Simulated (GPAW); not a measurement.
Crystal: CuO.

```
Cu O
1.0
     4.16094    0.00000    0.00000
     0.00000    4.16094    0.00000
     0.00000    0.00000    3.88764
Cu O
3 3
Direct
  0.50000 0.00000 0.50000
  0.00000 0.50000 0.50000
  0.00000 0.00000 0.00000
  0.00000 0.00000 0.50000
  0.50000 0.00000 0.00000
  0.00000 0.50000 0.00000
```

Measurements of this composition are mostly on another form, of space group No. 15.

Base run:

- Program: GPAW 26.7.0
- Functional: r2SCAN
- Potentials or basis: GPAW PAW data sets (gpaw-data 1.2.1)
- Cutoff: 650 eV
- Basis: pw
- k mesh: 5 × 5 × 6
- Occupations: fermi-dirac, width 0.05 eV
- Spin: no spin polarisation

Its results: pressure -4.3 GPa.

Task: The run is repeated on the same cell with these changes: cutoff from 650 eV to 800 eV; k mesh from 5 × 5 × 6 to 4 × 4 × 5. What comes out?

Result: Pressure -2.9 GPa.

Caveats: some runs use coarse meshes; with this Cu data set, volumes or pressures lay over 1.5 % or 2 GPa off other programs in two to four cells of ten; the PAW data sets were made with another functional, which shifts forces and pressure a little; an odd number of electrons without spin polarisation forces a metal; a magnetic or distorted state may lie lower; the run has no spin polarisation; the cutoff is short for stress and forces, so pressures can be off by a GPa or more (some runs).

Not every run made on this cell is shown here.

Wall times with 6 atoms in the input: r2SCAN single point, 2.9 min; r2SCAN band structure, 15 min. They ran on one thread of Arm Neoverse V1. The times give a sense of scale, and aren't a controlled comparison. The hosts were shared with other jobs, which can slow a run.
